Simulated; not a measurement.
**Property card for GePt3**

Theory: DFT PBE, scalar-relativistic, plane waves, PAW.

Settings: cutoff 420 eV, Γ-centred mesh 8×8×10 on the computed 8-atom cell, Gaussian smearing of 0.10 eV; no spin polarisation.

The structure is relaxed at this level of theory with its symmetry kept, and needn't be the ground state of this composition.

Space group C2/m (No. 12), monoclinic, a = 7.956 Å, b = 7.944 Å, c = 5.538 Å, β = 134.1°. Ge is surrounded by 6 Pt at 2.47–2.63 Å and 6 Pt at 3.04–3.20 Å; Pt on a site of symmetry 2 is surrounded by 2 Ge at 2.59 Å, 8 Pt at 2.81–2.89 Å and 2 Ge at 3.04 Å; Pt on a site of symmetry m has 1 Ge at 2.47 Å, 1 Ge at 2.63 Å, 8 Pt at 2.81–2.89 Å, 2 Ge at 3.07–3.20 Å and 1 Pt at 3.16 Å; around Pt on a second site of symmetry 2 lie 2 Ge at 2.54 Å, 8 Pt at 2.82–2.88 Å, 2 Ge at 3.13 Å and 1 Pt at 3.14 Å.

| Quantity | Value |
| --- | --- |
| Volume per atom | 15.71 Å³ |
| Formation energy from the elements' standard states (uncorrected) | -0.317 eV/atom |
| Kohn–Sham band gap | none (metal) |
| Density of states at the Fermi level | 0.9 states/eV per cell |
| Orbital (Löwdin) character within 0.5 eV of the Fermi level | Pt 5d 83 %, Ge 4p 7 % |
| Bader charge by site (e) | Ge (2 in the cell) 0.87, Pt (2 in the cell) -0.31, Pt (2 in the cell) -0.28, Pt (2 in the cell) -0.28 |

Spin-orbit coupling is left out, which matters for the bands of heavy elements.

It was relaxed from a Materials Project cell. Löwdin shares on free-atom orbitals overweight diffuse shells.

Wall-clock times with 8 atoms in the input, where recorded: PBE single point, 71 s; PBE cell relaxation, 2 min. They ran on 4 threads of Intel Xeon Platinum 8488C (Sapphire Rapids). Launch command: `dft run input.yaml --threads 4 --pin off --max-ram 8192MiB --backend cpu --events-out ev --progress --plain --runs-dir out`. This isn't a like-for-like benchmark. The hosts were shared, so the times are rough. The program was a development build.
